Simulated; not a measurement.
Crystal: Te2W.

```
W Te
1.0
     3.49600    0.00000    0.00000
     0.00000    6.28200    0.00000
     0.00000    0.00000   14.07000
W Te
4 8
Direct
  0.00000 0.90050 0.50000
  0.50000 0.09950 0.00000
  0.50000 0.54140 0.51490
  0.00000 0.45860 0.01490
  0.50000 0.80020 0.36000
  0.00000 0.19980 0.86000
  0.00000 0.85170 0.11070
  0.50000 0.14830 0.61070
  0.50000 0.35590 0.15510
  0.00000 0.64410 0.65510
  0.00000 0.29410 0.40350
  0.50000 0.70590 0.90350
```

Base run:

| Item | Value |
| --- | --- |
| Program | unnamed code |
| Functional | exchange-only PBE |
| Potentials or basis | built-in PAW |
| Cutoff | 420 eV (not typed: the program's choice for these potentials) |
| k mesh | 8 × 5 × 2 |
| Occupations | fermi-dirac, width 0.05 eV |
| Spin | no spin polarisation |

Its results: band gap on the k mesh none (metal or under the smearing width); pressure 16.2 GPa; largest force 1.331 eV/Å.

Q: The run is repeated on the same cell with these changes: functional from exchange-only PBE to RPBE. What comes out?

A: Band gap on the k mesh none (metal or under the smearing width); pressure 4.5 GPa; largest force 0.319 eV/Å.

Caveats: spin-orbit coupling is left out, which moves the levels of the heavy elements; the PAW data sets come from PBE, with cores solved anew for the run's functional, which leaves a small shift of forces and pressure; so large a pressure means that the cell lies far from this level's equilibrium, or that cutoff or potentials fall short (some runs); forces of over 1 eV/Å show positions far from the minimum, so gaps and moduli don't describe the material at rest (some runs); this functional lacks dispersion, which binds the layers, so the pressure and a relaxed spacing across them are unreliable (some runs).

Timing: of two timed runs behind this (inputs of 12 atoms), the shorter took 2.4 min of wall time and the longer 3.1 min, on 2 threads of AMD EPYC 7B13 (Zen 3) or AMD EPYC 9B14 (Zen 4). For example: RPBE band structure, 3.1 min. Launch command: `dft run input.yaml --threads 2 --pin off --max-ram 5120MiB --backend cpu --events-out ev --progress --plain --runs-dir out`. The hosts were shared, and the program was a development build.
